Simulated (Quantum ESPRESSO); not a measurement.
BW:

```
W B
1.0
     1.58091   -4.24112    0.00000
     1.58091    4.24112    0.00000
     0.00000    0.00000    3.09513
W B
2 2
Cartesian
  1.5809 3.0145 0.7738
  1.5809 -3.0145 2.3213
  1.5809 0.5176 0.7738
  1.5809 -0.5176 2.3213
```

The cell comes from a database or a generator and needn't be the stable form of this composition.

Base run:

* Program: Quantum ESPRESSO 7.5
* Functional: PBEsol
* Potentials or basis: GBRV 1.5 PBEsol
* Cutoff: 762 eV
* Density cutoff: 6095 eV
* k mesh: 9 × 9 × 9
* Occupations: fermi-dirac, width 0.05 eV
* Spin: no spin polarisation
* Hubbard terms: W d U = 8 eV

Its results: band gap on the k mesh none (metal or under the smearing width); pressure -22.9 GPa; largest force 0.459 eV/Å.

Question: After a change of settings the same cell gave: band gap on the k mesh none (metal or under the smearing width); pressure -18.2 GPa; largest force 0.351 eV/Å. Which change was it?
A. hubbard terms from W d U = 8 eV to none
B. potentials or basis from GBRV 1.5 PBEsol to PseudoDojo 0.4.1 SR PBEsol standard; cutoff from 762 eV to 1034 eV; density cutoff from 6095 eV to 4136 eV; hubbard terms from W d U = 8 eV to none; hubbard projectors from atomic to none
C. hubbard terms from W d U = 8 eV to W d U = 6 eV
D. hubbard terms from W d U = 8 eV to W d U = 2 eV

Answer: C.

Caveats: U without spin polarisation on a metal has little footing; the U is typed as a test and isn't derived for this compound.

Not every run made on this cell is shown here.

Wall-clock times with 4 atoms in the input: PBEsol single point, 64 s; PBEsol+U single point (7 runs), 81 to 95 s each; PBEsol band structure, 2.5 min. They ran on 2 MPI ranks of Arm Neoverse V2. The times give a sense of scale, and aren't a controlled comparison. The hosts were shared with other jobs.
